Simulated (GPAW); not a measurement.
Write a Python script for GPAW 26.7.0 that does the following.

| Item | Value |
| --- | --- |
| Task | single point |
| Functional | PBE |
| Potentials or basis | GPAW PAW data sets (gpaw-data 1.2.1) |
| Cutoff | 600 eV |
| Basis | pw |
| k mesh | 8 × 8 × 8 |
| Occupations | fermi-dirac, width 0.05 eV |
| Spin | no spin polarisation |
| Maxiter | 150 |

The structure of GeSe lies in GeSe.xyz:

```xyz
2
Lattice="0.0000000000 2.8084536552 2.8084536552 2.8084536552 0.0000000000 2.8084536552 2.8084536552 2.8084536552 0.0000000000" Properties=species:S:1:pos:R:3 pbc="T T T"
Se     2.8084536552      2.8084536552      2.8084536552
Ge     0.0000000000      0.0000000000      0.0000000000
```

Measurements of this composition are mostly on another form, of space group No. 62.

These files were run (other wordings do the same):

run.py

```python
from ase.io import read
from gpaw import PW
from gpaw.dft import DFT

atoms = read('GeSe.xyz')

dft = DFT(atoms,
          mode=PW(600),
          xc='PBE',
          kpts={'size': (8, 8, 8), 'gamma': True},
          occupations={'name': 'fermi-dirac', 'width': 0.05},
          nbands=13,
          convergence={'density': 1e-05, 'energy': 1e-05},
          maxiter=150,
          txt='gpaw.txt')
print(f'Energy: {dft.calculate_energy():.6f} eV')
print('Forces (eV/A):')
print(dft.calculate_forces().round(4))
print('Stress (eV/A^3):', dft.calculate_stress().round(6))
dft.write_gpw_file('gs.gpw')
```

Potentials or basis: GPAW PAW data sets (gpaw-data 1.2.1), pw.

Launch:

```bash
$ OMP_NUM_THREADS=1 python run.py
```

Results of the run:

```
Pressure               : 1.2 GPa
Band gap on the k mesh : 0.14 eV, direct
```

Run time: 12 s on 1 thread of Arm Neoverse V1, with other jobs on the host, peak memory 0.15 GiB.
